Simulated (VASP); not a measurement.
Crystal: CdCu2GeSe4.

```xyz
8
Lattice="-2.8741 2.8741 5.5267 2.8741 -2.8741 5.5267 2.8741 2.8741 -5.5267" Properties=species:S:1:pos:R:3 pbc="T T T"
Cd    0.0000    0.0000    0.0000
Cu    2.8741    0.0000    2.7633
Cu    0.0000    2.8741    2.7633
Ge    0.0000    0.0000    5.5267
Se    1.5549    1.5549    1.4778
Se   -1.3192    1.3192    4.0488
Se    1.3192    1.3192    7.0045
Se    1.3192   -1.3192    4.0488
```

- Program: VASP 6.6.1
- Task: relaxation of cell and atoms
- Functional: PBEsol
- Potentials or basis: VASP PAW PBE potentials, release 64 (Cd, Cu, Ge_d, Se)
- Cutoff: 600 eV
- k mesh: 10 × 10 × 10
- Occupations: methfessel-paxton, width 0.1 eV
- Spin: no spin polarisation

At the start: pressure -0.1 GPa; volume 22.83 Å³/atom.

Where does the relaxation end?

Over 9 steps the energy falls by 4.9 meV/atom and the volume is 22.71 Å³/atom (-0.5 %); space group I-42m (No. 121, to 0.05 Å).

The path:
```tsv
step	energy change (eV)	largest force (eV/Å)	pressure (GPa)	volume (Å³)
1	0.0000	0.4558	-0.10	182.61
2	-0.0300	0.2140	-0.09	182.22
3	-0.0389	0.0123	-0.06	181.87
4	-0.0389	0.0064	-0.07	181.86
5	-0.0389	0.0083	-0.07	181.84
6	-0.0390	0.0071	0.07	181.55
7	-0.0390	0.0070	0.05	181.59
8	-0.0391	0.0033	0.05	181.61
9	-0.0392	0.0058	0.06	181.66
```

Final structure:
```
Cd Cu Ge Se
1.0
    -2.86969    2.86969    5.51471
     2.86969   -2.86969    5.51471
     2.86969    2.86969   -5.51471
Cd Cu Ge Se
1 2 1 4
Direct
  0.00000 0.00000 0.00000
  0.25000 0.75000 0.50000
  0.75000 0.25000 0.50000
  0.50000 0.50000 0.00000
  0.40458 0.40458 0.53526
  0.59542 0.13068 0.00000
  0.86932 0.86932 0.46474
  0.13068 0.59542 0.00000
```

Caveat: the PAW data sets were made with another functional, which shifts forces and pressure a little; the run has no spin polarisation.

Cost: the PBEsol cell relaxation behind this (8 atoms in its input) took 22 min on 4 MPI ranks of AMD EPYC 9R45 (Zen 5). Command: `mpirun -np 4 vasp_std > vasp.out`. The host was shared with other jobs, which can slow a run.
